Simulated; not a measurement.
The system is NbAs2.

```
Nb As
1.0
     4.68400   -1.69800    0.00000
     4.68400    1.69800    0.00000
    -3.83093    0.00000    6.79326
Nb As
2 4
Cartesian
  4.8153 0.0000 5.4584
  0.7217 0.0000 1.3349
  -0.7112 0.0000 3.5868
  6.2483 0.0000 3.2064
  2.1499 0.0000 6.0569
  3.3872 0.0000 0.7364
```

Base run:

| Property | Result |
| --- | --- |
| Program | unnamed code |
| Functional | PBEsol |
| Potentials or basis | built-in PAW |
| Cutoff | 420 eV |
| Density cutoff | 1680 eV |
| k mesh | 9 × 9 × 4 |
| Occupations | fermi-dirac, width 0.05 eV |
| Spin | no spin polarisation |
| Hubbard terms | Nb d U = 8 eV |

Its results: band gap on the k mesh none (metal or under the smearing width); pressure 0.9 GPa; largest force 0.344 eV/Å.

**Question.** After a change of settings the same cell gave: band gap on the k mesh none (metal or under the smearing width); pressure -1.6 GPa; largest force 0.168 eV/Å. Which change was it?
A. functional from PBEsol to LDA; hubbard terms from Nb d U = 8 eV to none; hubbard projectors from ortho-atomic (the default) to none
B. hubbard terms from Nb d U = 8 eV to Nb d U = 3 eV
C. hubbard terms from Nb d U = 8 eV to none; hubbard projectors from ortho-atomic (the default) to none
D. spin from no spin polarisation to spin-orbit coupling, no magnetisation; hubbard terms from Nb d U = 8 eV to none; hubbard projectors from ortho-atomic (the default) to none; potential files from those of the base run to others of the same set

**Answer.** B.

Caveats: U without spin polarisation on a metal has little footing; the PAW data sets come from PBE, with cores solved anew for the run's functional, which leaves a small shift of forces and pressure; the U is typed as a test and isn't derived for this compound; the density of states is complete only up to the lowest level of the last band computed.

Not every run made on this cell is shown here.

Cost: 12 timed runs behind this (inputs of 6 atoms) took 18 s to 7.1 min of wall time each (median 22 s), on 2 threads of various AMD EPYC and Arm Neoverse processors. For example: PBEsol band structure with spin-orbit coupling, 7.1 min. Launch command: `dft run input.yaml --threads 2 --pin off --max-ram 5632MiB --backend cpu --events-out ev --progress --plain --runs-dir out`. The hosts were shared with other jobs. The program was a development build.
